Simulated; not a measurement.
(001) slab cut from the bulk of GaSb, 15 Å of vacuum:

```xyz
8
Lattice="4.3798 0.0000 0.0000 -2.1899 3.7930 0.0000 0.0000 0.0000 26.7322" Properties=species:S:1:pos:R:3 pbc="T T T"
Sb    0.0000    2.5287    7.5000
Ga    2.1899    1.2643    8.4079
Sb    2.1899    1.2643   11.1081
Ga    0.0000    2.5287   12.0160
Sb    0.0000    2.5287   14.7162
Ga    2.1899    1.2643   15.6241
Sb    2.1899    1.2643   18.3243
Ga    0.0000    2.5287   19.2322
```

Level of theory: DFT PBE, scalar-relativistic, plane waves, PAW. Plane waves to 420 eV, a k mesh through Γ of 9×9×1 on the computed 8-atom cell and Gaussian smearing (0.10 eV); no spin polarisation. A dipole correction removes the field between periodic images along c.

This base run converges in 11 iterations with a largest force of 0.480 eV/Å and a work function of 3.76 eV on the top face.

One setting at a time is then changed, some of them on purpose to poor values; changes count from the base run, energies are extrapolated to zero smearing, γ keeps the base's bulk energy, atoms stay where they are, a change of functional drops any dispersion correction, and risky runs are capped at 50 to 100 iterations.

(1) What happens with occupations gaussian 1.5 eV?

(2) What happens with functional PBEsol?

(3) What happens with no dipole correction, vacuum of 8 Å?

(4) What happens with functional r2SCAN (500 eV)?

(5) What happens with occupations gaussian 0.5 eV?

Spin-orbit coupling is left out, which matters for the bands of heavy elements. In some of the runs (cutoff 120) charge leaks into the vacuum, so their work functions can be off.

## Answers

(1) It converges in 8 iterations; ΔE (meV/atom) -6.9, Δγ (J/m²) -0.027, Δφ top (eV) +0.47, largest force (eV/Å) 0.273, largest change of a force (eV/Å) 0.454.

(2) It converges in 11 iterations; Δφ top (eV) +0.07, largest force (eV/Å) 0.438, largest change of a force (eV/Å) 0.222.

(3) It converges in 15 iterations; ΔE (meV/atom) -3.0, Δγ (J/m²) -0.012, largest force (eV/Å) 0.508, largest change of a force (eV/Å) 0.029.

(4) It converges in 12 iterations; Δφ top (eV) +0.10, largest force (eV/Å) 0.514, largest change of a force (eV/Å) 0.196.

(5) It converges in 9 iterations; ΔE (meV/atom) -6.9, Δγ (J/m²) -0.027, Δφ top (eV) +0.18, largest force (eV/Å) 0.364, largest change of a force (eV/Å) 0.115.

The reference crystal is the wurtzite form of GaSb, which isn't its usual structure.

Cost: 10 runs of about 9.8 core-minutes in all, on Intel Xeon Processor @ 2.70GHz (shared hosts).